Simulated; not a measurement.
**S on an O site in In2O3, calculated**

Level of theory: PBE, no spin polarisation, scalar-relativistic; plane waves to 420 eV (PAW set soft_2), k-mesh 2×2×2 shifted by half a step.

The relaxed host crystal (Kohn–Sham gap 0.96 eV):

```yaml
crystal:
  lattice:
    - [2.78762, 1.60943, 4.91903]
    - [-2.78762, 1.60943, 4.91903]
    - [0.00000, -3.21886, 4.91903]
  atoms:
    - { symbol: In, position: [0.64280, 0.64280, 0.64280] }
    - { symbol: In, position: [0.85720, 0.85720, 0.85720] }
    - { symbol: In, position: [0.35720, 0.35720, 0.35720] }
    - { symbol: In, position: [0.14280, 0.14280, 0.14280] }
    - { symbol: O, position: [0.04657, 0.75000, 0.45343] }
    - { symbol: O, position: [0.75000, 0.45343, 0.04657] }
    - { symbol: O, position: [0.45343, 0.04657, 0.75000] }
    - { symbol: O, position: [0.95343, 0.25000, 0.54657] }
    - { symbol: O, position: [0.54657, 0.95343, 0.25000] }
    - { symbol: O, position: [0.25000, 0.54657, 0.95343] }
```

Supercell of 40 atoms, rows of the matrix [[-1,1,1],[1,-1,1],[1,1,-1]] times the cell vectors; S on an O site at (0.047, 0.750, 0.453) in fractions of the cell above. Atoms are relaxed at the host's cell.

Distances from the S atom (Å), by shell of the perfect crystal:

```
shell  perfect crystal  relaxed, charge 0
 2 In             2.16               2.37
 2 In             2.29               2.48
  2 O             2.86               3.00
  2 O             2.98               3.07
```

```json
{"charge": "0", "gap of the cell on the mesh (eV)": "2.24", "carriers": "none in the bands"}
```

On this mesh the host's own supercell has a gap of 2.39 eV.

Formation energy of the neutral defect: 3.13 eV, taking atoms from and to the elements' standard states (no corrections for gases), so it belongs to those chemical potentials alone.

Caveats: semilocal functionals make gaps too small, which shifts levels too; small supercell, so energies and levels can be off by tenths of an eV; the atoms kept the symmetry of the start, so a distorted state could lie lower.

Sulfur pushes all the listed neighbours outward, the In atoms more than the O atoms. This follows from the larger size of sulfide compared with oxide: the In–S contacts, relaxed to 2.37 and 2.48 Å, approach the lengths usual in indium sulfides, while the surrounding oxide lattice resists further expansion. Since S and O are isovalent, the substitution leaves no carriers in the bands. The positive formation energy of 3.13 eV fits the replacement of strong In–O bonds by weaker In–S bonds, with a strain cost on top. Elemental sulfur and oxygen gas are not in mutual equilibrium, however, and allowing for sulfur oxides would lower the sulfur chemical potential and raise this cost.

The gap on the mesh falls from 2.39 to 2.24 eV, probably because S 3p states lie higher than O 2p and lift the valence edge. Both values far exceed the host's 0.96 eV, as the shifted mesh misses the strongly dispersive, In 5s-derived conduction minimum at the zone centre, so the difference is no measure of optical gap narrowing.

Timing: 4 of the runs behind this (inputs of 10 to 40 atoms) took 3.6 to 70 s of wall time each, on 8 threads of Arm Neoverse V1. Of these: PBE single point (40 atoms), 3.6 s; PBE cell relaxation (10 atoms), 18 s; PBE relaxation (40 atoms), 70 s. Launch command: `dft run input.yaml --threads 8 --pin off --max-ram 16384MiB --backend cpu --events-out ev --progress --plain --runs-dir out`. This isn't a like-for-like benchmark. The machines were shared, and the program was a development build.
